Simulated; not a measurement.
Runs of the program on TiBr2. Symmetry: P-3m1, No. 164, trigonal system. The conventional cell has a = 3.629 Å, b = 3.629 Å, c = 6.492 Å, α = 90.00°, β = 90.00°, γ = 120.00°. Around Br (site symmetry 3m) lie 3 Ti at 2.65 Å. Ti (site symmetry -3m) is surrounded by 6 Br at 2.65 Å.

| screening (1/Å) | gap on the mesh (eV) | pressure (GPa) | largest force (eV/Å) |
| --- | --- | --- | --- |
| 0.3 | none | -2.1 | (a) |
| 0.2 | none | -2.0 | 0.35 |
| 0.15 | none | -2.0 | 0.36 |
| 0.1 | none | -2.1 | 0.36 |

Alike in all rows: task single point; level HSE06 form with a typed share of exact exchange; potentials or basis built-in PAW; no spin polarisation; cell as given; k mesh 4 × 4 × 2; cutoff (eV) 420; smearing fermi-dirac 0.05 eV; the mesh is coarse, so values aren't converged.

**Question.** Estimate the missing entries.

**Answer.** (a) 0.33.

Caveats: all runs use coarse meshes; the cell's inner coordinates are idealised or old, which leaves forces on the atoms; the PAW data sets come from PBE, with cores solved anew for the run's functional, which leaves a small shift of forces and pressure; the thresholds are loose for stress.

A k mesh can miss the band edges, and the runs leave out spin-orbit coupling on Br.

A gap of «none» marks a metal or a gap under the smearing width.

Run times: 4 timed runs behind this (inputs of 3 atoms) needed 17 to 19 s of wall time each, on 2 threads of Intel Xeon at 2.7 GHz. Launch command: `dft run input.yaml --threads 2 --pin off --max-ram 5632MiB --backend cpu --events-out ev --progress --plain --runs-dir out`. The hosts were shared with other jobs. The program was a development build.
